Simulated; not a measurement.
## Mg$_{2}$Si: strain and displacement

```yaml
crystal:
  lattice:
    - [0.00000, 3.19500, 3.19500]
    - [3.19500, 0.00000, 3.19500]
    - [3.19500, 3.19500, 0.00000]
  atoms:
    - { symbol: Mg, position: [0.25000, 0.25000, 0.25000] }
    - { symbol: Mg, position: [0.75000, 0.75000, 0.75000] }
    - { symbol: Si, position: [0.00000, 0.00000, 0.00000] }
```

Atom numbers follow the list: Mg1, Mg2, Si3.

The cell is COD entry 9009039, as deposited and not checked against the literature; nothing was relaxed. It differs from other determinations.

Level of theory: DFT, PBEsol, all-electron PAW with datasets made for the crystal, scalar-relativistic.

Numerical set-up: a Γ-centred 9×9×9 k mesh, Fermi–Dirac smearing of 0.05 eV, cutoff 140 eV (chosen by the program for this cell), no spin polarisation.

The unchanged cell is at -1.63 GPa.

Semilocal functionals give too small gaps.

x, y and z are the Cartesian axes of the cell as listed; fractional coordinates follow a strain, and an engineering shear is twice the off-diagonal strain component.

Vzz stands for the principal value of largest size of the field-gradient tensor, whatever its axis.

Problem. With this change (equal xy, yz and zx engineering shear strains of -3 %), what becomes of the energy and stress and forces and field gradients?

Solution. Energy change +8 meV/atom; stress change (xx, yy, zz, yz, xz, xy) 0.17, 0.17, 0.17, 1.40, 1.40, 1.40 GPa, compression positive; change of the force on Mg1 (0.062, 0.062, 0.062) eV/Å; Vzz in 10²¹ V/m²: Mg1 0 → -0.34 (η = 0.00), Si3 0 → -1.15 (η = 0.00).

Problem. With this change (equal xy, yz and zx engineering shear strains of -1 %), what becomes of the energy and stress and forces and field gradients?

Solution. Energy change under 1 meV/atom; stress change (xx, yy, zz, yz, xz, xy) 0.02, 0.02, 0.02, 0.44, 0.44, 0.44 GPa, compression positive; change of the force on Mg2 (-0.016, -0.016, -0.016) eV/Å; Vzz in 10²¹ V/m²: Mg1 0 → -0.11 (η = 0.00), Si3 0 → -0.39 (η = 0.00).

Problem. With this change (equal xy, yz and zx engineering shear strains of +2 %), what becomes of the energy and stress and forces and field gradients?

Solution. Energy change +3 meV/atom; stress change (xx, yy, zz, yz, xz, xy) 0.07, 0.07, 0.07, -0.83, -0.83, -0.83 GPa, compression positive; change of the force on Mg1 (-0.021, -0.021, -0.021) eV/Å; Vzz in 10²¹ V/m²: Mg1 0 → 0.22 (η = 0.00), Si3 0 → 0.78 (η = 0.00).

Problem. With this change (equal xy, yz and zx engineering shear strains of -2 %), what becomes of the energy and stress and forces and field gradients?

Solution. Energy change +4 meV/atom; stress change (xx, yy, zz, yz, xz, xy) 0.08, 0.08, 0.08, 0.91, 0.91, 0.91 GPa, compression positive; change of the force on Mg1 (0.036, 0.036, 0.036) eV/Å; Vzz in 10²¹ V/m²: Mg1 0 → -0.23 (η = 0.00), Si3 0 → -0.78 (η = 0.00).

Problem. With this change (equal xy, yz and zx engineering shear strains of +1 %), what becomes of the energy and stress and forces and field gradients?

Solution. Energy change under 1 meV/atom; stress change (xx, yy, zz, yz, xz, xy) 0.02, 0.02, 0.02, -0.42, -0.42, -0.42 GPa, compression positive; change of the force on Mg2 (0.012, 0.012, 0.012) eV/Å; Vzz in 10²¹ V/m²: Mg1 0 → 0.11 (η = 0.00), Si3 0 → 0.39 (η = 0.00).

Problem. With this change (equal xy, yz and zx engineering shear strains of +3 %), what becomes of the energy and stress and forces and field gradients?

Solution. Energy change +7 meV/atom; stress change (xx, yy, zz, yz, xz, xy) 0.16, 0.16, 0.16, -1.21, -1.21, -1.21 GPa, compression positive; change of the force on Mg1 (-0.027, -0.027, -0.027) eV/Å; Vzz in 10²¹ V/m²: Mg1 0 → 0.32 (η = 0.00), Si3 0 → 1.15 (η = 0.00).

Time and hardware: 7 timed runs behind this (inputs of 3 atoms) took 5.5 to 6.7 s of wall time each (median 5.7 s), on one thread of Arm Neoverse V1. Launch command: `dft run input.yaml --threads 1 --pin off --max-ram 6144MiB --backend cpu --events-out ev --progress --plain --runs-dir out`. The hosts were shared, so the times are rough. The program was a development build.
